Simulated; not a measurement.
Runs of the program on SbPd. It takes space group P6_3/mmc (No. 194, hexagonal). Conventional cell: a = 4.075 Å, b = 4.075 Å, c = 5.591 Å, α = 90.00°, β = 90.00°, γ = 120.00°. Sb (site symmetry -6m2) has 6 Pd at 2.74 Å as nearest neighbours. Pd (site symmetry -3m) is surrounded by 6 Sb at 2.74 Å and 2 Pd at 2.80 Å.

| level | share of exact exchange | gap on the mesh (eV) | pressure (GPa) |
| --- | --- | --- | --- |
| r2SCAN0 form with a typed share of exact exchange | 0.15 | none | (a) |
| r2SCAN0 form with a typed share of exact exchange | 0 | none | 2.7 |
| r2SCAN0 | 0.25 | none | -0.5 |
| r2SCAN0 form with a typed share of exact exchange | 0.35 | none | (b) |
| r2SCAN0 form with a typed share of exact exchange | 0.1 | none | 1.4 |
| r2SCAN0 form with a typed share of exact exchange | 0.5 | none | -3.4 |

Alike in all rows: task single point; potentials or basis built-in PAW; no spin polarisation; cell as given; k mesh 4 × 4 × 3; cutoff (eV) 500; smearing fermi-dirac 0.05 eV; the mesh is coarse, so values aren't converged.

Q: Estimate the missing entries.

A: (a) 0.7; (b) -1.7.

Caveats: all runs use coarse meshes; the PAW data sets come from PBE, with cores solved anew for the run's functional, which leaves a small shift of forces and pressure; the thresholds are loose for stress (some runs).

A k mesh can miss the band edges, and the runs leave out spin-orbit coupling on Pd, Sb.

A gap of «none» marks a metal or a gap under the smearing width.

Time and hardware: 6 timed runs behind this (inputs of 4 atoms) took 8 s to 2.7 min of wall time each (median 1.8 min), on one thread of Intel Xeon at 2.3 GHz. Among them: r2SCAN0 single point, 1.8 min. Launch command: `dft run input.yaml --threads 1 --pin off --max-ram 3584MiB --backend cpu --events-out ev --progress --plain --runs-dir out`. The hosts were shared, and the program was a development build.
